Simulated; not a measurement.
# Ni3Pt: relaxation and set-up runs

Program: an electronic-structure code. Level of theory: DFT PBE, scalar-relativistic, plane waves, PAW. These are calculated values, not measurements.

## Step 1: The structure to begin with

Symmetry: Pm-3m, No. 221, cubic system. The conventional cell has a = 3.625 Å, b = 3.625 Å, c = 3.625 Å, α = 90.00°, β = 90.00°, γ = 90.00°. Ni (site symmetry 4/mmm) has 8 Ni at 2.56 Å and 4 Pt at 2.56 Å as nearest neighbours. Pt (site symmetry m-3m) is surrounded by 12 Ni at 2.56 Å.

Coordinates:

```cif
data_structure
_symmetry_space_group_name_H-M 'Pm-3m'
_symmetry_Int_Tables_number 221
_cell_length_a 3.6246
_cell_length_b 3.6246
_cell_length_c 3.6246
_cell_angle_alpha 90.000
_cell_angle_beta 90.000
_cell_angle_gamma 90.000
_cell_volume 47.62
loop_
_atom_site_label
_atom_site_type_symbol
_atom_site_symmetry_multiplicity
_atom_site_Wyckoff_symbol
_atom_site_fract_x
_atom_site_fract_y
_atom_site_fract_z
_atom_site_occupancy
Ni1 Ni 3 c 0.50000 0.00000 0.50000 1
Pt1 Pt 1 a 0.00000 0.00000 0.00000 1
```

Source of the structure: the Materials Project (structure only). Such an entry need not be the stable form.

(A quick probe on a coarse mesh, which set the mesh and smearing, is not shown.)

## Step 3: Relaxing cell and atoms

input.yaml reads:

```yaml
crystal:
  lattice:
    - [3.62456679, 0.0, 0.0]
    - [0.0, 3.62456679, 0.0]
    - [0.0, 0.0, 3.62456679]
  atoms:
    - { symbol: Ni, position: [0.5, 0.0, 0.5], spin: 0.84 }
    - { symbol: Ni, position: [0.0, 0.5, 0.5], spin: 0.84 }
    - { symbol: Ni, position: [0.5, 0.5, 0.0], spin: 0.84 }
    - { symbol: Pt, position: [0.0, 0.0, 0.0], spin: 0.39 }
basis:
  ecutwfc: 520.0
kpoints:
  mp_grid: { grid: [12, 12, 12] }
hamiltonian:
  xc: pbe
scf:
  occupations: { method: gaussian, width: 0.1 }
output:
  forces: true
  stress: true
  eigenvalues: true
  populations: true
magnetization:
  spin_polarized: true
relax:
  adjacent_minimum: "off"
  f_tol: 0.005
  max_steps: 80
  cell: { stress_tol: 0.05 }
```

Run with:

```sh
> dft run input.yaml --threads 4 --pin off --max-ram 8192MiB --backend cpu --events-out ev --progress --plain --runs-dir out
```

**Question.** How long does this run take on 4 threads of Arm Neoverse V2, shared host, and how much memory does it need?

About 55 s, with a peak of 0.64 GiB.
